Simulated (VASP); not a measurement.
A run of VASP 6.6.1 is set up as follows.

File INCAR:

```
ALGO = Fast
EDIFF = 1E-7
ENCUT = 520
GGA = PE
ISIF = 2
ISMEAR = 0
LASPH = True
LCHARG = False
LREAL = False
LWAVE = False
NBANDS = 17
NELM = 100
PREC = Accurate
SIGMA = 0.02
```

File KPOINTS:

```
k-points
0
Gamma
  9 9 9
```

Contents of POSCAR:

```
LiHF2
1.0
    1.5688395720      0.9057813277      4.8391497439
   -1.4513275584      0.8297622382      4.8144164006
   -0.0070784558     -1.6717462437      4.8144089375
Li H F
1 1 2
Direct
   -0.0690914927      0.0253604712      0.0253604712
    0.4658611502      0.5088623776      0.5088623776
    0.4604054275      0.4055840798      0.4055840798
    0.6428249150      0.5601930714      0.5601930714
```

Potentials or basis: VASP PAW PBE potentials, release 64 (Li_sv, H, F).

Launch:

```sh
$ cat potpaw_PBE.64/Li_sv/POTCAR potpaw_PBE.64/H/POTCAR potpaw_PBE.64/F/POTCAR > POTCAR
$ mpirun -np 1 vasp_std > vasp.out
```

(1) What does it give for the band gap on the k mesh?

(2) Predict the largest force.

## Answers

(1) 7.12 eV, indirect (least direct gap 7.14 eV).

(2) 0.900 eV/Å.

Caveat: an odd mesh through Γ misses points on the zone boundary, where band edges often lie.

The PBE single point behind this (4 atoms in its input) took 6.4 min (wall time) on one MPI rank of AMD EPYC 9R45 (Zen 5). The host was shared, so the time is rough.
